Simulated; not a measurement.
**PtSeS under changes of volume**

One of the cells (21.242 Å³/atom); the others are scaled copies at fixed shape and fractional positions:

```
Pt Se S
1.0
     3.68248    0.00000    0.00000
    -1.84124    3.18912    0.00000
     0.00000    0.00000    5.42638
Pt Se S
1 1 1
Direct
  0.33333 0.66667 0.00807
  0.00000 0.00000 0.76167
  0.66667 0.33333 0.23026
```

The cell comes from a database or a generator and needn't be the stable form of this composition.

```yaml
Program: an electronic-structure code
Functional: PBE
Potentials_or_basis: all-electron LAPW, scalar-relativistic
Cutoff: 312 eV (chosen from the basis error)
Basis_error_allowed: 0.001 eV/atom
k_mesh: 8 × 8 × 5
Occupations: fermi-dirac, width 0.05 eV
Spin: no spin polarisation
```

```tsv
volume (Å³/atom)	energy over the lowest point (meV/atom)	pressure (GPa)	gap on the mesh (eV)	largest force (eV/Å)
19.968	25.55	7.5	0.63	0.670
20.393	?	?	?	?
20.817	1.58	1.8	0.57	0.071
21.242	0.00	-0.6	0.54	0.191
21.667	4.33	-2.7	0.52	0.429
22.092	13.92	-4.5	0.50	0.648
22.517	28.14	-6.2	0.48	0.847
```

What does the run at 20.393 Å³/atom give?

Energy over the lowest point 9.82 meV/atom; pressure 4.5 GPa; gap on the mesh 0.60 eV; largest force 0.357 eV/Å.

Worked out: A Birch-Murnaghan fit of order 3 (a polynomial in V^(-2/3)) to the other rows has its minimum at 21.14 Å³/atom with B0 = V·E''(V) = 114 GPa and B' = 5.0 at fixed shape and positions, which overstates the stiffness. It gives 9.80 meV/atom at 20.393 Å³/atom, against the run's 9.82, and -dE/dV = 4.5 GPa, against 4.5. A straight line through the other rows of the gap, of slope -1.24 eV per unit of ln V, gives 0.60 eV, against the run's 0.60.

Energies are extrapolated to zero smearing.

Caveats: spin-orbit coupling is left out, which moves the levels of the heavy elements; an odd mesh through Γ misses points on the zone boundary, where band edges often lie; this functional lacks dispersion, which binds the layers, so the pressure and a relaxed spacing across them are unreliable (some runs).

Timing: 7 timed runs behind this (PBE single point; inputs of 3 atoms) took 32 to 39 s of wall time each (median 33 s), on 2 threads of Arm Neoverse V2. Launch command: `dft run input.yaml --threads 2 --pin off --max-ram 6144MiB --backend cpu --events-out ev --progress --plain --runs-dir out`. The hosts were shared, so the times are rough. The program was a development build.
